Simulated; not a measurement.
The calculation used DFT PBE, scalar-relativistic, plane waves, PAW. Settings: cutoff 420 eV, Γ-centred meshes spaced at most about 0.3 Å⁻¹, and about 0.25 Å⁻¹ or finer for metals (2π included), Gaussian smearing. No spin polarisation.

Each guess is relaxed in cell and atoms at zero pressure, on a coarse mesh first where it starts far from rest and then on a converged one. The steps can't lower the symmetry of the start, but it can rise. Energies are static (0 K, no zero-point motion).

This guess for Ti6O (collinear spin from parallel moments) isn't its lowest structure:

```cif
data_structure
_symmetry_space_group_name_H-M 'P 1'
_symmetry_Int_Tables_number 1
_cell_length_a 5.2413
_cell_length_b 5.2413
_cell_length_c 5.2413
_cell_angle_alpha 109.471
_cell_angle_beta 109.471
_cell_angle_gamma 109.471
_cell_volume 110.84
loop_
_atom_site_label
_atom_site_type_symbol
_atom_site_fract_x
_atom_site_fract_y
_atom_site_fract_z
_atom_site_occupancy
Ti1 Ti 0.00000 0.32602 0.32602 1
Ti2 Ti 0.00000 0.67398 0.67398 1
Ti3 Ti 0.32602 0.00000 0.32602 1
Ti4 Ti 0.67398 0.00000 0.67398 1
Ti5 Ti 0.32602 0.32602 0.00000 1
Ti6 Ti 0.67398 0.67398 0.00000 1
O1 O 0.00000 0.00000 0.00000 1
```

Problem. Where does the relaxation end?

Solution. Im-3m at 15.8 Å³/atom → Im-3m at 15.8 Å³/atom. Conventional cell: a = 6.049 Å. Around Ti lie 1 Ti at 2.01 Å, 1 O at 2.02 Å, 4 Ti at 2.86 Å and 8 Ti at 3.34 Å; around O lie 6 Ti at 2.02 Å.

```cif
data_structure
_symmetry_space_group_name_H-M 'Im-3m'
_symmetry_Int_Tables_number 229
_cell_length_a 6.0486
_cell_length_b 6.0486
_cell_length_c 6.0486
_cell_angle_alpha 90.000
_cell_angle_beta 90.000
_cell_angle_gamma 90.000
_cell_volume 221.29
loop_
_atom_site_label
_atom_site_type_symbol
_atom_site_symmetry_multiplicity
_atom_site_Wyckoff_symbol
_atom_site_fract_x
_atom_site_fract_y
_atom_site_fract_z
_atom_site_occupancy
Ti1 Ti 12 e 0.33423 0.00000 0.00000 1
O1 O 2 a 0.00000 0.00000 0.00000 1
```

Problem. How far does this end lie above the lowest form of Ti6O relaxed in the same way, and what is that form?

Solution. It lies 0.73 eV/atom above the lowest of the 6 forms computed, a structure that the Crystallography Open Database (COD) lists. Space group P-31c (No. 163), trigonal, a = 5.115 Å, c = 9.488 Å. Ti has 1 O at 2.09 Å and 12 Ti at 2.83–3.03 Å; around O lie 6 Ti at 2.09 Å. That form has 15.4 Å³/atom and no gap on its mesh, nor has the guess's end. Counting Ti atoms around O (those within 1.25 times the shortest such distance or 1.15 times the sum of covalent radii, 1.27 where that leaves under three), the guess's end and the lowest form both have O 6. Shaken at random and relaxed again, the guess's end came back. Another listed form, in P-31m, lies only 12 meV/atom higher, within the functional's error.

A magnetic state wasn't ruled out in cells without spin, among them P-31c. Some structure types and database cells were kept out of the candidates from the start, so a known form may be missing.

The relaxation ends in a high-lying local minimum, and oxygen coordination alone doesn't explain its energy: both this structure and the lowest form place O in a Ti₆ octahedron, with similar Ti–O distances. The main difference is in the metal sublattice. Here the octahedra are joined along the cubic axes by Ti–Ti contacts of only 2.01 Å, far shorter than in titanium metal, while the other Ti neighbours begin at 2.86 Å. Strong d–d bonding within the pairs probably can't make up for the core repulsion and the loss of evenly spread metallic bonding. The volumes per atom are close, so poor overall packing isn't the obvious cause.

The P-31c form instead keeps the twelve Ti neighbours of close-packed titanium, with O in octahedral interstices, as expected for oxygen dissolved in α-Ti. The nearby P-31m form probably differs mainly in how oxygen is ordered over such sites. The return after shaking supports a local minimum within the cell used, but doesn't exclude distortions that need a larger one.
